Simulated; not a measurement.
Task: a fixed-spin-moment curve of Al₃V, space group Pm-3m, with the program's Python interface. Give the script and its output. Settings (first run): PBEsol, PAW, the default cutoff (420 eV here), 6×6×6 k-points, Fermi-Dirac smearing of 0.1 eV, collinear spin.

```
Al V
1.0
     3.90535    0.00000    0.00000
     0.00000    3.90535    0.00000
     0.00000    0.00000    3.90535
Al V
3 1
Direct
  0.50000 0.50000 0.00000
  0.50000 0.00000 0.50000
  0.00000 0.50000 0.50000
  0.00000 0.00000 0.00000
```

The script, `fsm_al3v.py`:
```python
# -*- coding: utf-8 -*-
from dataclasses import dataclass

import dft
from tabulate import tabulate


@dataclass(frozen=True)
class RunConfig:
    xc: str = 'PBEsol'
    kspacing: float = 0.29
    smearing: str = 'fermi_dirac'


cfg = RunConfig()


def main():
    lattice = dft.Lattice.of(
        [3.905352, 0.0, 0.0],
        [0.0, 3.905352, 0.0],
        [0.0, 0.0, 3.905352],
    )
    sites = [
        ('Al', [0.5, 0.5, 0.0]),
        ('Al', [0.5, 0.0, 0.5]),
        ('Al', [0.0, 0.5, 0.5]),
        ('V', [0.0, 0.0, 0.0]),
    ]
    structure = dft.Crystal(lattice=lattice)
    for symbol, position in sites:
        structure = structure.atom(symbol, position)

    model = (
        structure.calculation()
        .functional(cfg.xc)
        .kpoints(spacing=cfg.kspacing)
        .occupations(cfg.smearing)
    )
    rows = []
    for total in [0.0, 0.3, 0.6, 0.9, 1.2, 1.5, 1.8]:
        r = model.spin('collinear', total=total, lock='hard').run(threads=1).report
        up, down = r['spin_fermi_energies_ev']
        rows.append((total, r['free_energy_ev'], up - down, r['absolute_magnetization_mub']))
    reference = rows[0][1]
    rows = [(m, 1000 * (e - reference), split, size) for m, e, split, size in rows]
    print(tabulate(rows, headers=['total muB', 'F - F(0) meV', 'EF up - down eV', 'absolute muB'], floatfmt='.4f', tablefmt='simple'))
    best = min(rows, key=lambda row: row[1])
    print(f'lowest at {best[0]} muB per cell, {best[1]:.1f} meV against the first point')


if __name__ == '__main__':
    main()
```

Running `python fsm_al3v.py` prints:
```text
DeckWarning: basis.ecutwfc = 420 eV, auto-derived from the records' recommended cutoffs: set by Al (normal level)
RunWarning: this spin-polarised run has no starting moment large enough to seed its density, and nothing else in its deck makes the two spin channels differ, so an SCF from that start keeps the magnetisation at zero until it first converges, unless a state found ahead of a linear-response series gives it moments [...]
  total muB    F - F(0) meV    EF up - down eV    absolute muB
-----------  --------------  -----------------  --------------
     0.0000          0.0000             0.0000          0.0000
     0.3000          0.4259             0.0058          0.3210
     0.6000          2.0291             0.0177          0.6474
     0.9000          6.9017             0.0529          0.9677
     1.2000         19.5028             0.1176          1.2675
     1.5000         41.9308             0.1797          1.5557
     1.8000         73.3804             0.2418          1.8371
lowest at 0.0 muB per cell, 0.0 meV against the first point
```
(Warnings from the package without file and line, shortened.)

The lowest point lies at 0 μB a cell, the first of the scan; at 1.8 μB the energy is 73 meV above the lowest.

Notes:
- For a metal this k-point mesh is coarse: on a finer one energies can move by several to tens of meV an atom and pressures by half a GPa or more, differences at one mesh by less.
- This cell is a computed structure, which may not be the phase found in nature.
- Only points where the Fermi levels of the two spins meet (minima, maxima and zero moment) are free solutions; a shallow minimum can lie between the points.
- Run time: 28 s on 1 thread of Arm Neoverse V1 (shared host), peak memory 0.38 GiB.
